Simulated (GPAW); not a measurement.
GdTe in GPAW: convergence with bands over the usual count

Input of the first run (bands over the usual count 0.72); the others differ in this setting and in those tied to it:

The input run.py:

```python
from ase import Atoms
from ase.dft.bandgap import bandgap
from ase.io import write
from ase.units import GPa
from gpaw import GPAW, PW

atoms = Atoms(['Gd', 'Te'],
              cell=[[0.0, 3.1129287316, 3.1129287316],
                    [3.1129287316, 0.0, 3.1129287316],
                    [3.1129287316, 3.1129287316, 0.0]],
              scaled_positions=[[0.0, 0.0, 0.0],
                                [0.5, 0.5, 0.5]],
              pbc=True)
atoms.set_initial_magnetic_moments([7.0, 0.0])

calc = GPAW(mode=PW(800),
            xc='PBE',
            kpts={'size': (6, 6, 6), 'gamma': True},
            occupations={'name': 'fermi-dirac', 'width': 0.05},
            nbands=18,
            convergence={'density': 1e-05, 'energy': 1e-05},
            maxiter=100,
            txt='gpaw.txt')
atoms.calc = calc
energy = atoms.get_potential_energy()
forces = atoms.get_forces()
stress = atoms.get_stress()
calc.write('gs.gpw')
write('result.traj', atoms)
print(f'Energy: {energy:.6f} eV')
print('Forces (eV/A):')
print(forces.round(4))
print('Stress (GPa):', (stress / GPa).round(3))
print('Moments:', calc.get_magnetic_moments().round(3))
print('Fermi level:', round(calc.get_fermi_level(), 4), 'eV')
print(f'Gap: {bandgap(calc)[0]:.4f} eV, direct: {bandgap(calc, direct=True)[0]:.4f} eV')
```

Potentials or basis: GPAW PAW data sets (gpaw-data 1.2.1), pw.

The run is started by

```bash
$ OMP_NUM_THREADS=1 python run.py
```

The cell comes from a database or a generator and needn't be the stable form of this composition.

Hardware: 1 thread of Arm Neoverse V2, with other jobs on the host.

```
bands over the usual count  energy less the tightest run, at zero smearing (meV/atom)  SCF cycles  CPU time (s)  peak memory (GiB)
                      0.72                                                       0.00          19            67               0.24
                       0.8                                                       0.00          19            72               0.25
                       0.9                                                       0.00          19            83               0.25
                         1                                                       0.00          19            91               0.26
                       1.3                                                       0.00          19           120               0.27
                       1.7                                                       0.00          19           160               0.28
                       2.5                                                       0.00          20           240               0.32
```

Against the tightest run, the energy stays within 1 meV/atom from 0.72 on. The tightest run that finished is the yardstick and may itself not be fully converged.

Caveat, for the tightest run too: one-centre terms of the f shell are cut off; spin-orbit coupling is left out, which moves the levels of the heavy elements; a cell with one magnetic atom can't hold antiferromagnetic order, which such compounds often take; without U or exact exchange the f levels are misplaced, which can shift volumes. The state reached can hang on the start; a lower one may exist.
